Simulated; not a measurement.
Cell and atoms are relaxed with the symmetry kept. Start:

```cif
data_structure
_symmetry_space_group_name_H-M 'Pm-3m'
_symmetry_Int_Tables_number 221
_cell_length_a 3.0992
_cell_length_b 3.0992
_cell_length_c 3.0992
_cell_angle_alpha 90.000
_cell_angle_beta 90.000
_cell_angle_gamma 90.000
_cell_volume 29.77
loop_
_atom_site_label
_atom_site_type_symbol
_atom_site_symmetry_multiplicity
_atom_site_Wyckoff_symbol
_atom_site_fract_x
_atom_site_fract_y
_atom_site_fract_z
_atom_site_occupancy
Mg1 Mg 1 a 0.00000 0.00000 0.00000 1
Rh1 Rh 1 b 0.50000 0.50000 0.50000 1
```

Level of theory: DFT PBE, scalar-relativistic, plane waves, PAW.

Plane waves to 420 eV, a k mesh through Γ of 14×14×14 on the computed 2-atom cell and Gaussian smearing (0.10 eV); no spin polarisation.

What does it relax to?

The volume goes up by 0.33 Å³/atom to 15.22 Å³/atom, and the energy falls by 2.7 meV/atom. Final structure:
```
Mg Rh
1.0
     3.12228    0.00000    0.00000
     0.00000    3.12228    0.00000
     0.00000    0.00000    3.12228
Mg Rh
1 1
Direct
  0.00000 0.00000 0.00000
  0.50000 0.50000 0.50000
```

A run of the PBE cell relaxation behind this (2 atoms in its input) took 3.5 s of wall time on 4 threads of AMD EPYC 7R43 (Zen 3), with a peak memory of 0.43 GiB. The command was `dft run input.yaml --threads 4 --pin off --max-ram 9216MiB --backend cpu --events-out ev --progress --plain --runs-dir out`. The host was shared, and the program was a development build.
